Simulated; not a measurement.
EuAl₂Si₂

Level of theory: DFT, r²SCAN, scalar-relativistic, collinear spin; plane waves to 500 eV with PAW datasets, Γ-centred 8×8×4 mesh, 0.05 eV Gaussian smearing. The datasets are the program's generated set soft_2.

```
Eu Al Si
1.0
     4.17843    0.00000    0.00000
    -2.08921    3.61863    0.00000
     0.00000    0.00000    7.08970
Eu Al Si
1 2 2
Cartesian
  0.0000 0.0000 0.0000
  0.0000 2.4124 4.4717
  2.0892 1.2062 2.6180
  0.0000 2.4124 1.9028
  2.0892 1.2062 5.1869
```

The chain of runs began from a measured cell (COD), expanded in volume.

Magnetic state: ferromagnetic, site spin moments Eu 6.75 μB.

The cell has space group P-3m1 (read at 0.01 Å). In it the stress is -0.04, -0.04, -0.04, 0.00, 0.00, 0.00 GPa and the largest force component 0.003 eV/Å. Each change below starts from this cell, without further relaxation. Stress is in GPa, positive in compression, in the order xx, yy, zz, yz, xz, xy; energies are counted from the cell above and are free energies with the smearing's entropy, which match forces and stress in a metal.

Task: One atom was moved along a Cartesian axis, and these forces appeared. Which atom, and about how far?
| atom | Fx (eV/Å) | Fy | Fz |
| --- | --- | --- | --- |
| Eu1 | 0.000 | 0.000 | 0.128 |
| Al2 | 0.000 | 0.000 | 0.528 |
| Al3 | 0.000 | 0.000 | 0.150 |
| Si4 | 0.000 | 0.000 | -1.030 |
| Si5 | 0.000 | 0.000 | 0.225 |

Result: Atom 4 (Si) is moved by 0.12 Å along z; the energy changes by 60.1 meV per cell.

Task: A single strain component, atoms carried along, gave the stress -1.55, -0.38, -0.33, 0.17, 0.00, 0.00. Which component, and about how large?

Result: An engineering strain of 1 % in xx; the energy changes by 5.4 meV per cell.

Task: All atoms and the cell are disturbed at random:
```
CELL_PARAMETERS angstrom
4.21452 0.00672 -0.03121
-2.10144 3.59073 0.01072
-0.05296 -0.00957 7.11820
ATOMIC_POSITIONS crystal
Eu 0.99294 0.00894 0.99686
Al 0.33311 0.64710 0.61372
Al 0.70004 0.36138 0.37099
Si 0.31357 0.63702 0.27195
Si 0.66034 0.34556 0.74648
```
Give the energy change, the stress and the forces.

Result: 369.5 meV per cell; stress 1.09, -0.54, 0.47, -0.33, 0.64, 0.22 GPa.
```
atom  Fx (eV/Å)      Fy      Fz
 Eu1      0.096  -0.177   0.075
 Al2     -0.514   0.628   1.160
 Al3     -0.940  -1.202   0.387
 Si4      0.811   1.293  -0.667
 Si5      0.547  -0.542  -0.955
```

Without a U the 4f levels of Eu lie too near the Fermi level, so their share of the states there, and what hangs on it, is overstated. No spin–orbit coupling, a notable omission for heavy elements. The run wasn't fully tested for a lower electronic state. Site moments are of spin, integrated over atomic spheres. No antiparallel order was tried.

The Eu spin moment of 6.75 μB fits divalent, half-filled 4f⁷, and so the Zintl picture in which Eu donates two electrons to a polar covalent Al–Si double layer. The displaced Si atom shows how that layer is bonded. The strongest reaction, 0.528 eV/Å, falls on the Al directly above it, because the move compresses their bond head-on. The other Al feels only 0.150 eV/Å, since its three bonds to this Si lie close to the basal plane and are mainly bent. The yz stress under xx strain is the coupling of stretch and shear that trigonal symmetry allows.

The relaxed c axis, 7.08970 Å, is clearly shorter than the measured one, whereas a agrees well. The contraction thus lies along the stacking direction, where Eu separates the layers. Too much 4f participation in bonding, which would make Eu effectively smaller, is a probable cause, though the Eu dataset could contribute. The response to strain along c, which would test this contact most directly, can't be isolated from the distortions given.

Cost: 4 timed runs behind this (inputs of 5 atoms) needed 37 s to 1.8 min of wall time each, on 4 threads of Arm Neoverse V1. Launch command: `dft run input.yaml --threads 4 --pin off --max-ram 7168MiB --backend cpu --events-out ev --progress --plain --runs-dir out`. The hosts were shared with other jobs. The program was a development build.
